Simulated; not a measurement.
The following input was run with an electronic-structure code.

```yaml
crystal:
  lattice:
    - [4.0571817204, 0.0, 0.0]
    - [0.0, 7.0258854837, 0.0]
    - [0.0, 0.0, 25.7707500637]
  atoms:
    - { symbol: As, position: [0.0, 0.9987207025, 0.2910276178] }
    - { symbol: As, position: [0.5, 0.5009152336, 0.2912391933] }
    - { symbol: Ga, position: [0.0, 0.3328257458, 0.3232387931] }
    - { symbol: Al, position: [0.5, 0.8339765658, 0.323349744] }
    - { symbol: As, position: [0.5, 0.8319895352, 0.4195684972] }
    - { symbol: As, position: [0.0, 0.3341840663, 0.4197800727] }
    - { symbol: Ga, position: [0.5, 0.1660945785, 0.4517796725] }
    - { symbol: Al, position: [0.0, 0.6672453985, 0.4518906234] }
    - { symbol: As, position: [0.0, 0.6652583678, 0.5481093766] }
    - { symbol: As, position: [0.5, 0.1674528989, 0.548320952] }
    - { symbol: Ga, position: [0.0, 0.9993634111, 0.5803205519] }
    - { symbol: Al, position: [0.5, 0.5005142311, 0.5804315028] }
    - { symbol: As, position: [0.5, 0.4985272005, 0.676650256] }
    - { symbol: As, position: [0.0, 0.0007217316, 0.6768618314] }
    - { symbol: Ga, position: [0.5, 0.8326322438, 0.7088614313] }
    - { symbol: Al, position: [0.0, 0.3337830638, 0.7089723822] }
basis:
  ecutwfc: 420
kpoints:
  mp_grid: { grid: [7, 4, 1] }
hamiltonian:
  xc: pbe
scf:
  occupations: { method: gaussian, width: 0.05 }
output:
  forces: true
  stress: true
  eigenvalues: true
  write_density: true
  write_potential: true
  elf: true
  volumetric_format: npy
efield:
  axis: 3
  dipole_correction: true
  ramp_width: 0.04
```

Command:
```bash
dft run input.yaml --threads 2 --pin off --max-ram 5120MiB --backend cpu --events-out ev --progress --plain --runs-dir out
```

Computed with DFT PBE, scalar-relativistic, plane waves, PAW.

Part of what the program printed, abridged (iterations and final results):

```
SCF iter   1: F=—  HF=-56133.517321 eV  |F-HF|=—  |Δ(HF+E_count)|=         —  Δρ=5.69e-3  dr2=9.79e0  ethr=1.77e-3  p=0.309 e·Å  D=7.62e-2 V/Å  ΔV_dip=-1.96 eV  dr2_dipole=7.93e0  V_vac-E_F(+/−)=3.56/5.53 eV  ⟨swp⟩=6.5  Hψ=5152  notcnv=0  defer=49
efield: sawtooth ramp at fractional position 0.9800 (placed from the atoms, in the widest stretch of the axis that holds none; the zero of the levels goes with the place), width 0.0400; the density the first Hamiltonian is built on has a dipole p = 0.309 e·Å; the dipole correction subtracts the counter field D = 7.62e-2 V/Å, which shifts the + side's vacuum level by -1.96 eV against the − side's; the planar-averaged density in the ramp window peaks in size at 1.6e-5 e/Å³
SCF iter   2: F=—  HF=-56134.564062 eV  |F-HF|=—  |Δ(HF+E_count)|=    1.05e0  Δρ=1.86e-2  dr2=8.14e1  ethr=1.77e-3  p=0.513 e·Å  D=1.26e-1 V/Å  ΔV_dip=-3.26 eV  dr2_dipole=7.21e1  V_vac-E_F(+/−)=2.95/6.20 eV  ⟨swp⟩=2.7  Hψ=1628  notcnv=0  defer=148  recentre
SCF iter   3: F=—  HF=-56133.377989 eV  |F-HF|=—  |Δ(HF+E_count)|=    1.19e0  Δρ=4.20e-3  dr2=5.44e0  ethr=1.77e-3  p=0.322 e·Å  D=7.93e-2 V/Å  ΔV_dip=-2.04 eV  dr2_dipole=4.62e0  V_vac-E_F(+/−)=3.61/5.66 eV  ⟨swp⟩=2.6  Hψ=1974  notcnv=0  defer=80
SCF iter   4: F=—  HF=-56133.321484 eV  |F-HF|=—  |Δ(HF+E_count)|=   5.65e-2  Δρ=2.98e-3  dr2=2.46e0  ethr=1.77e-3  p=0.357 e·Å  D=8.79e-2 V/Å  ΔV_dip=-2.27 eV  dr2_dipole=2.14e0  V_vac-E_F(+/−)=3.57/5.84 eV  ⟨swp⟩=1.1  Hψ=1344  notcnv=0  defer=65
SCF iter   5: F=—  HF=-56133.307064 eV  |F-HF|=—  |Δ(HF+E_count)|=   1.44e-2  Δρ=8.54e-4  dr2=1.37e-1  ethr=1.34e-3  p=0.350 e·Å  D=8.62e-2 V/Å  ΔV_dip=-2.22 eV  dr2_dipole=1.12e-1  V_vac-E_F(+/−)=3.59/5.81 eV  ⟨swp⟩=1.0  Hψ=1399  notcnv=0  defer=113
SCF iter   6: F=—  HF=-56133.306390 eV  |F-HF|=—  |Δ(HF+E_count)|=   6.74e-4  Δρ=5.65e-4  dr2=6.21e-2  ethr=7.43e-5  p=0.351 e·Å  D=8.64e-2 V/Å  ΔV_dip=-2.23 eV  dr2_dipole=5.14e-2  V_vac-E_F(+/−)=3.59/5.82 eV  ⟨swp⟩=1.0  Hψ=1194  notcnv=0  defer=125
SCF iter   7: F=—  HF=-56133.305846 eV  |F-HF|=—  |Δ(HF+E_count)|=   5.43e-4  Δρ=2.60e-4  dr2=7.40e-3  ethr=3.38e-5  p=0.350 e·Å  D=8.62e-2 V/Å  ΔV_dip=-2.22 eV  dr2_dipole=5.22e-3  V_vac-E_F(+/−)=3.59/5.81 eV  ⟨swp⟩=1.0  Hψ=1194  notcnv=0  defer=125
SCF iter   8: F=—  HF=-56133.305757 eV  |F-HF|=—  |Δ(HF+E_count)|=   8.93e-5  Δρ=1.46e-4  dr2=8.47e-4  ethr=4.02e-6  p=0.348 e·Å  D=8.58e-2 V/Å  ΔV_dip=-2.21 eV  dr2_dipole=1.57e-4  V_vac-E_F(+/−)=3.60/5.81 eV  ⟨swp⟩=1.2  Hψ=1201  notcnv=0  defer=125
SCF iter   9: F=—  HF=-56133.305691 eV  |F-HF|=—  |Δ(HF+E_count)|=   6.53e-5  Δρ=1.37e-4  dr2=1.86e-3  ethr=4.60e-7  p=0.348 e·Å  D=8.58e-2 V/Å  ΔV_dip=-2.21 eV  dr2_dipole=1.56e-3  V_vac-E_F(+/−)=3.60/5.81 eV  ⟨swp⟩=2.0  Hψ=1676  notcnv=0  defer=125  recentre
SCF iter  10: F=—  HF=-56133.305683 eV  |F-HF|=—  |Δ(HF+E_count)|=   8.64e-6  Δρ=8.10e-5  dr2=2.24e-4  ethr=4.60e-7  p=0.349 e·Å  D=8.59e-2 V/Å  ΔV_dip=-2.21 eV  dr2_dipole=3.53e-5  V_vac-E_F(+/−)=3.59/5.81 eV  ⟨swp⟩=2.0  Hψ=1254  notcnv=0  defer=125
SCF iter  11: F=—  HF=-56133.305647 eV  |F-HF|=—  |Δ(HF+E_count)|=   3.61e-5  Δρ=2.96e-5  dr2=4.20e-5  ethr=1.22e-7  p=0.349 e·Å  D=8.60e-2 V/Å  ΔV_dip=-2.22 eV  dr2_dipole=4.26e-6  V_vac-E_F(+/−)=3.59/5.81 eV  ⟨swp⟩=2.0  Hψ=1810  notcnv=0  defer=125
SCF iter  12: F=—  HF=-56133.305789 eV  |F-HF|=—  |Δ(HF+E_count)|=   1.42e-4  Δρ=1.25e-5  dr2=5.12e-6  ethr=2.28e-8  p=0.349 e·Å  D=8.60e-2 V/Å  ΔV_dip=-2.22 eV  dr2_dipole=3.19e-7  V_vac-E_F(+/−)=3.59/5.81 eV  ⟨swp⟩=2.0  Hψ=1815  notcnv=0  defer=126
SCF iter  13: F=—  HF=-56133.305789 eV  |F-HF|=—  |Δ(HF+E_count)|=   1.96e-7  Δρ=6.28e-6  dr2=1.19e-6  ethr=2.78e-9  p=0.349 e·Å  D=8.61e-2 V/Å  ΔV_dip=-2.22 eV  dr2_dipole=1.47e-7  V_vac-E_F(+/−)=3.59/5.81 eV  ⟨swp⟩=2.0  Hψ=1760  notcnv=0  defer=126
SCF iter  14: F=—  HF=-56133.305789 eV  |F-HF|=—  |Δ(HF+E_count)|=   1.36e-7  Δρ=3.15e-6  dr2=6.16e-7  ethr=6.47e-10  p=0.349 e·Å  D=8.61e-2 V/Å  ΔV_dip=-2.22 eV  dr2_dipole=4.02e-7  V_vac-E_F(+/−)=3.59/5.81 eV  ⟨swp⟩=2.0  Hψ=1820  notcnv=0  defer=126
SCF iter  15: F=—  HF=-56133.305789 eV  |F-HF|=—  |Δ(HF+E_count)|=   3.84e-8  Δρ=1.67e-6  dr2=1.06e-7  ethr=3.35e-10  p=0.349 e·Å  D=8.61e-2 V/Å  ΔV_dip=-2.22 eV  dr2_dipole=3.51e-8  V_vac-E_F(+/−)=3.59/5.81 eV  ⟨swp⟩=1.2  Hψ=1201  notcnv=0  defer=126
SCF iter  16: F=-56133.305789 eV  HF=-56133.305789 eV  |F-HF|=4.94e-8  |Δ(HF+E_count)|=   4.53e-9  Δρ=1.18e-6  dr2=4.69e-8  ethr=5.43e-11  p=0.349 e·Å  D=8.61e-2 V/Å  ΔV_dip=-2.22 eV  dr2_dipole=2.62e-8  V_vac-E_F(+/−)=3.59/5.81 eV  ⟨swp⟩=19.7  Hψ=9715  notcnv=0
SCF 1 converged in 16 iterations: F = -56133.305789 eV  dr2 = 4.69e-8
WARN: The output density's exchange-correlation potential varies sharply where the density is thin. Do not read a vacuum level from v_tot or v_xc, or from such a field of the output density. On a cell that repeats whose density bears no net charge and no dipole along the vacuum's axis use v_es (v_loc + v_h of the components); under efield.dipole_correction with no amplitude use v_es + v_field, which holds any external_charges[].barrier, or the levels of the report's work_function block, which leave it out; under a non-zero efield.amplitude the vacuum is tilted and has no level; on a cell that repeats and bears such a dipole with no correction it is tilted too, and efield.dipole_correction wi ...
SCF converged after 16 iterations
Free energy (F): -56133.305789 eV
Harris-Foulkes:  -56133.305789 eV  (|F-HF|=4.94e-8)
Internal energy: -56133.284102 eV  (E = F + TS)
E sigma→0 (E₀):  -56133.294945 eV
Entropy (-TS):   -0.021687 eV (-1.355 meV/atom)
Fermi energy:    1.359351 eV
Dipole field:    D = 0.085947 V/Å  (p = 0.348916 e·Å, saw-weighted, corrected)
Work function:   Φ+ = 3.5939 eV   Φ− = 5.8088 eV
Levels:          The Fermi level and band energies are counted from a zero that moves with the ramp; work functions are not
--- Per-component energies (eV) ---
  E_band       = -3469.209974
  E_kinetic    = 1369.494985
  E_local      = -139601.000014  (includes V_loc(G=0)·N_el)
  E_nonlocal   = -3626.059218
  E_hartree    = 69579.206216
  E_xc         = -1062.281576
  E_vxc        = -972.340827  (∫ρ·V_xc dr)
  E_paw        = -24504.136883  (= ΣΔE_a)
  E_vpaw       = 200.230683  (= ΣTr[D̂ρ^β])
  E_aug_tail   = -0.000417  (compensation charges beyond the density's cutoff)
  E_efield     = 0.014994  (sawtooth field / dipole correction)
  E_vefield    = 2.019190  (∫n·V_field dr)
  E_ewald      = 41711.477811
  E_smearing   = -0.021687  (= −TS)
--- Forces (eV/Å), atoms counted from 1 ---
  atom   1  As     0.00000000     0.08661089     0.02131567
  atom   2  As     0.00000000     0.02813537     0.03980819
  atom   3  Ga     0.00000000    -0.14604919    -0.48594720
  atom   4  Al     0.00000000     0.01684802    -0.31534531
  atom   5  As     0.00000000     0.01974376     0.48958312
  atom   6  As     0.00000000     0.01911720     0.50735852
  atom   7  Ga     0.00000000    -0.06164492    -0.38616017
  atom   8  Al     0.00000000     0.03303256    -0.38612501
  atom   9  As     0.00000000    -0.01263812     0.40177932
  atom  10  As     0.00000000     0.02259136     0.33027828
  atom  11  Ga     0.00000000     0.04352090    -0.46966295
  atom  12  Al     0.00000000    -0.05211687    -0.47363990
  atom  13  As     0.00000000    -0.13612603     0.67389686
  atom  14  As     0.00000000     0.12823267     0.59063456
  atom  15  Ga     0.00000000     0.12539637    -0.03874285
  atom  16  Al     0.00000000    -0.11464609    -0.49895982
--- Stress (GPa, compression-positive) ---
       -0.375656       0.000000       0.000000
        0.000000      -0.282088      -0.012473
        0.000000      -0.012470       0.880158
  P = ⅓ Tr σ = 0.0741 GPa (0.741 kbar)
--- Band table (eV; the first three rows and the last of 12) ---
  k-point 0: bands = ["-34.4715", "-34.4575", "-34.4487", "-34.4265", "-34.4230", "-34.4208", "-34.4177", "-34.4064", "-34.3947", "-34.3918", "-34.0563", "-34.0547", "-34.0317", "-34.0284", "-34.0278", "-33.9634", "-33.9551", "-33.9501", "-33.9341", "-33.9334", "-33.6679", "-33.6637", "-33.6409", "-33.6326", "-33.6320", "-33.4470", "-33.4369", "-33.4358", "-33.4180", "-33.4173", "-33.0214", "-33.0205", "-32.9967", "-32.9833", "-32.9797", "-32.8482", "-32.8375", "-32.8350", "-32.8212", "-32.8178", "-13.9514", "-13.9252", "-13.9025", "-13.8596", "-13.8431", "-13.8343", "-13.8023", "-13.7674", "-13.7323", "-13.7182", "-13.3750", "-13.3412", "-13.3095", "-13.2722", "-13.2610", "-12.8265", "-12.7 ...
  k-point 1: bands = ["-34.4715", "-34.4575", "-34.4487", "-34.4265", "-34.4230", "-34.4208", "-34.4177", "-34.4064", "-34.3947", "-34.3918", "-34.0563", "-34.0547", "-34.0317", "-34.0284", "-34.0278", "-33.9634", "-33.9551", "-33.9501", "-33.9341", "-33.9334", "-33.6679", "-33.6637", "-33.6409", "-33.6326", "-33.6320", "-33.4470", "-33.4369", "-33.4358", "-33.4180", "-33.4173", "-33.0214", "-33.0205", "-32.9967", "-32.9833", "-32.9797", "-32.8482", "-32.8375", "-32.8350", "-32.8212", "-32.8178", "-13.9521", "-13.9247", "-13.9025", "-13.8595", "-13.8431", "-13.8341", "-13.8026", "-13.7674", "-13.7322", "-13.7182", "-13.3748", "-13.3415", "-13.3095", "-13.2722", "-13.2610", "-12.8263", "-12.7 ...
  k-point 2: bands = ["-34.4715", "-34.4575", "-34.4487", "-34.4265", "-34.4230", "-34.4207", "-34.4177", "-34.4064", "-34.3947", "-34.3918", "-34.0563", "-34.0547", "-34.0317", "-34.0284", "-34.0278", "-33.9634", "-33.9551", "-33.9501", "-33.9341", "-33.9334", "-33.6679", "-33.6637", "-33.6409", "-33.6326", "-33.6320", "-33.4470", "-33.4369", "-33.4358", "-33.4180", "-33.4173", "-33.0213", "-33.0205", "-32.9967", "-32.9833", "-32.9797", "-32.8482", "-32.8375", "-32.8350", "-32.8212", "-32.8178", "-13.9528", "-13.9242", "-13.9026", "-13.8594", "-13.8431", "-13.8340", "-13.8029", "-13.7674", "-13.7322", "-13.7182", "-13.3747", "-13.3417", "-13.3095", "-13.2721", "-13.2610", "-12.8261", "-12.7 ...
  k-point 11: bands = ["-34.4712", "-34.4578", "-34.4487", "-34.4264", "-34.4222", "-34.4210", "-34.4176", "-34.4067", "-34.3949", "-34.3908", "-34.0556", "-34.0550", "-34.0316", "-34.0280", "-34.0280", "-33.9631", "-33.9550", "-33.9504", "-33.9344", "-33.9325", "-33.6672", "-33.6640", "-33.6408", "-33.6322", "-33.6321", "-33.4467", "-33.4368", "-33.4361", "-33.4176", "-33.4172", "-33.0217", "-33.0194", "-32.9970", "-32.9833", "-32.9796", "-32.8479", "-32.8378", "-32.8350", "-32.8215", "-32.8170", "-13.9629", "-13.9243", "-13.9049", "-13.8587", "-13.8412", "-13.8197", "-13.8088", "-13.7791", "-13.7300", "-13.7185", "-13.3628", "-13.3506", "-13.3173", "-13.2719", "-13.2610", "-12.8071", "-12. ...
```

The run converged.

Time: 2.6 min on 2 threads of Intel(R) Xeon(R) Processor @ 2.50GHz (Skylake/Cascade Lake) (shared host), peak memory 1.6 GiB.